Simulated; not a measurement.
Wanted: the native input for a run.

- Task: relaxation of cell and atoms
- Functional: LDA
- Potentials or basis: built-in PAW
- Cutoff: 420 eV (not typed: the program's choice for these potentials)
- k mesh: 5 × 5 × 3
- Occupations: fermi-dirac, width 0.05 eV
- Spin: no spin polarisation
- Target pressure: 2 GPa
- Target pressure (GPa): 2

The system is CaZn2Sb2.

```
Sb Zn Ca
1.0
     4.44100    0.00000    0.00000
    -2.22050    3.84602    0.00000
     0.00000    0.00000    7.46400
Sb Zn Ca
2 2 1
Direct
  0.66667 0.33333 0.74290
  0.33333 0.66667 0.25710
  0.66667 0.33333 0.36930
  0.33333 0.66667 0.63070
  0.00000 0.00000 0.00000
```

One way to write it, as run:

input.yaml

```yaml
crystal:
  lattice:
    - [4.441, 0.0, 0.0]
    - [-2.2205, 3.8460188182, 0.0]
    - [0.0, 0.0, 7.464]
  atoms:
    - { symbol: Sb, position: [0.6666666667, 0.3333333333, 0.7429] }
    - { symbol: Sb, position: [0.3333333333, 0.6666666667, 0.2571] }
    - { symbol: Zn, position: [0.6666666667, 0.3333333333, 0.3693] }
    - { symbol: Zn, position: [0.3333333333, 0.6666666667, 0.6307] }
    - { symbol: Ca, position: [0.0, 0.0, 0.0] }
hamiltonian:
  xc: lda
  pseudopotentials: { kind: paw }
kpoints:
  mp_grid: { grid: [5, 5, 3] }
scf:
  occupations: { method: fermi_dirac, width: 0.05 }
output:
  forces: true
  stress: true
  eigenvalues: true
relax:
  f_tol: 0.01
  max_steps: 40
  cell: { stress_tol: 0.05, p_target: 2.0 }
```

Potentials or basis: built-in PAW.

The run is started by

```console
$ dft run input.yaml --threads 2 --pin off --max-ram 5632MiB --backend cpu --events-out ev --progress --plain --runs-dir out
```

It gave:

```yaml
Relaxed_volume: 23.01 Å³/atom
Relaxed_cell: a = 4.339 Å, b = 4.339 Å, c = 7.057 Å, α = 90.00°, β = 90.00°, γ = 120.00°
Space_group_after_relaxing_to_0.05_Å: P-3m1 (No. 164)
Energy_change_on_relaxing_the_enthalpy_is_what_falls: -15.0 meV/atom
Ionic_steps: 6
Pressure_after_relaxing: 2.0 GPa
Largest_force_after_relaxing: 0.009 eV/Å
Band_gap_on_the_k_mesh: none (metal or under the smearing width)
```

Caveat: the plane-wave basis is chosen anew once the cell has moved, so the energies of steps on either side of that aren't comparable; the PAW data sets come from PBE, with cores solved anew for the run's functional, which leaves a small shift of forces and pressure.

Wall time 15 s on 2 threads of Arm Neoverse V2 (shared host), peak memory 0.42 GiB.
